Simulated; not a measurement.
Structure relaxation of Cd8Ag5

The calculation used DFT PBE, scalar-relativistic, plane waves, PAW. Cutoff 420 eV, Γ-centred k mesh, Gaussian smearing, no spin polarisation in the final step.

The start is a database structure of Cd8Ag5, space group I-43m (No. 217).

```yaml
crystal:
  lattice:
    - [-5.01618, 5.01618, 5.01618]
    - [5.01618, -5.01618, 5.01618]
    - [5.01618, 5.01618, -5.01618]
  atoms:
    - { symbol: Cd, position: [0.65160, 0.00000, 0.27870] }
    - { symbol: Cd, position: [0.37290, 0.72130, 0.72130] }
    - { symbol: Cd, position: [0.00000, 0.65160, 0.27870] }
    - { symbol: Cd, position: [0.34840, 0.34840, 0.62710] }
    - { symbol: Cd, position: [0.78069, 0.00000, 0.00000] }
    - { symbol: Cd, position: [0.21931, 0.21931, 0.21931] }
    - { symbol: Cd, position: [0.72130, 0.37290, 0.72130] }
    - { symbol: Cd, position: [0.65160, 0.27870, 0.00000] }
    - { symbol: Cd, position: [0.27870, 0.00000, 0.65160] }
    - { symbol: Cd, position: [0.72130, 0.72130, 0.37290] }
    - { symbol: Cd, position: [0.62710, 0.34840, 0.34840] }
    - { symbol: Cd, position: [0.27870, 0.65160, 0.00000] }
    - { symbol: Cd, position: [0.00000, 0.27870, 0.65160] }
    - { symbol: Cd, position: [0.00000, 0.00000, 0.78069] }
    - { symbol: Cd, position: [0.00000, 0.78069, 0.00000] }
    - { symbol: Cd, position: [0.34840, 0.62710, 0.34840] }
    - { symbol: Ag, position: [0.00000, 0.00000, 0.34512] }
    - { symbol: Ag, position: [0.00000, 0.35695, 0.35695] }
    - { symbol: Ag, position: [0.64305, 0.64305, 0.00000] }
    - { symbol: Ag, position: [0.65488, 0.65488, 0.65488] }
    - { symbol: Ag, position: [0.34512, 0.00000, 0.00000] }
    - { symbol: Ag, position: [0.35695, 0.00000, 0.35695] }
    - { symbol: Ag, position: [0.35695, 0.35695, 0.00000] }
    - { symbol: Ag, position: [0.00000, 0.64305, 0.64305] }
    - { symbol: Ag, position: [0.00000, 0.34512, 0.00000] }
    - { symbol: Ag, position: [0.64305, 0.00000, 0.64305] }
```

Steps on the 6×6×6 mesh (26 atoms). 4 of 5 steps are shown, and the free energy counts from the last. Trial steps that were taken back and renewals of the plane-wave basis can be among the rows.

```
step  ΔF (meV/atom) V (Å³/atom) P (GPa) largest force component (eV/Å)
   1            4.5        19.42     2.35                           0.023
   2            4.1        20.64    -1.83                           0.028
   3            0.3        20.09    -0.16                           0.007
   5            0.0        20.04    -0.01                           0.002
```

A final relaxation ran on a 6×6×6 mesh. The relaxed crystal, I-43m (No. 217):

Space group I-43m (No. 217). a = 10.139 Å, b = 10.139 Å, c = 10.139 Å, α = 90.00°, β = 90.00°, γ = 90.00°
| atom | site | symmetry | x | y | z |
| --- | --- | --- | --- | --- | --- |
| Cd | 24g | ..m | 0.8142 | 0.4662 | 0.1858 |
| Cd | 8c | .3m | 0.6102 | 0.3898 | 0.3898 |
| Ag | 8c | .3m | 0.1727 | 0.1727 | 0.8273 |
| Ag | 12e | 2.mm | 0.3567 | 0.0000 | 0.0000 |

```yaml
Volume_per_atom: 20.04 Å³
Density: 9.17 g/cm³
Energy_over_the_elements: -0.07 eV/atom
Gap_on_the_6×6×6_mesh: 0 eV (a metal)
```

The zero of energy is the elements' standard structures at the same level; no fitted shifts are applied.

The final run used a 6×6×6 mesh on its 26-atom cell and 0.10 eV smearing. The k mesh leaves about 4 meV/atom of noise in metals.

Symmetry constrained the relaxation, so the result can be a saddle point.

Cost: 2 runs of about 55 core-minutes in all, on AMD EPYC 7R43 (Zen 3) (shared hosts).